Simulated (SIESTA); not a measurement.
# Nb2O5 under changes of volume

One of the cells (11.901 Å³/atom); the others are scaled copies at fixed shape and fractional positions:

```xyz
7
Lattice="3.0911 -2.6263 0.0000 3.0911 2.6263 0.0000 -2.8002 0.0000 5.1307" Properties=species:S:1:pos:R:3 pbc="T T T"
Nb    0.3465    0.2069    1.5139
Nb    3.0355    0.2069    3.6169
O     2.5758    1.1251    1.8149
O     4.9876    0.3203    0.1850
O    -1.6056    0.3203    4.9458
O     0.8062    1.1251    3.3158
O     1.6910   -1.1406    2.5654
```

The cell comes from a database or a generator and needn't be the stable form of this composition.

| Quantity | Value |
| --- | --- |
| Program | SIESTA 5.4.2 |
| Functional | PBEsol |
| Potentials or basis | PseudoDojo 0.4 standard (PBEsol files) |
| Basis | DZP (energy shift 0.003 Ry; two zetas on semicore shells) |
| Grid cutoff | 800 Ry |
| Energy shift | 0.003 Ry |
| k mesh | 5 × 5 × 4 |
| Occupations | fermi-dirac, width 0.05 eV |
| Spin | no spin polarisation |

```tsv
volume (Å³/atom)	energy over the lowest point (meV/atom)	pressure (GPa)	gap on the mesh (eV)	largest force (eV/Å)
11.187	12.53	9.7	1.92	1.224
11.425	2.34	4.1	1.90	0.779
11.663	0.00	-0.9	1.87	0.390
11.901	?	?	?	?
12.139	15.55	-9.3	1.81	0.336
12.377	32.13	-12.9	1.78	0.664
12.615	53.77	-16.1	1.75	0.963
```

Q: What does the run at 11.901 Å³/atom give?

A: Energy over the lowest point 4.65 meV/atom; pressure -5.3 GPa; gap on the mesh 1.84 eV; largest force 0.124 eV/Å.

Worked out: A Birch-Murnaghan fit of order 3 (a polynomial in V^(-2/3)) to the other rows has its minimum at 11.62 Å³/atom with B0 = V·E''(V) = 235 GPa and B' = 4.3 at fixed shape and positions, which overstates the stiffness. It gives 4.63 meV/atom at 11.901 Å³/atom, against the run's 4.65, and -dE/dV = -5.3 GPa, against -5.3. A straight line through the other rows of the gap, of slope -1.44 eV per unit of ln V, gives 1.84 eV, against the run's 1.84.

Energies are extrapolated to zero smearing.

Caveats: an odd mesh through Γ misses points on the zone boundary, where band edges often lie; the basis of atomic orbitals isn't converged, which shifts pressures, moduli and gaps; forces of over 1 eV/Å show positions far from the minimum, so gaps and moduli don't describe the material at rest (some runs). Spin-orbit coupling on Nb is left out.

Time and hardware: 7 timed runs behind this (PBEsol single point; inputs of 7 atoms) needed 2.1 to 2.5 min of wall time each (median 2.3 min), on one thread of Arm Neoverse V1. Launch command of the longest: `siesta < Nb2O5.fdf > Nb2O5.out 2>&1`. The hosts were shared, so the times are rough.
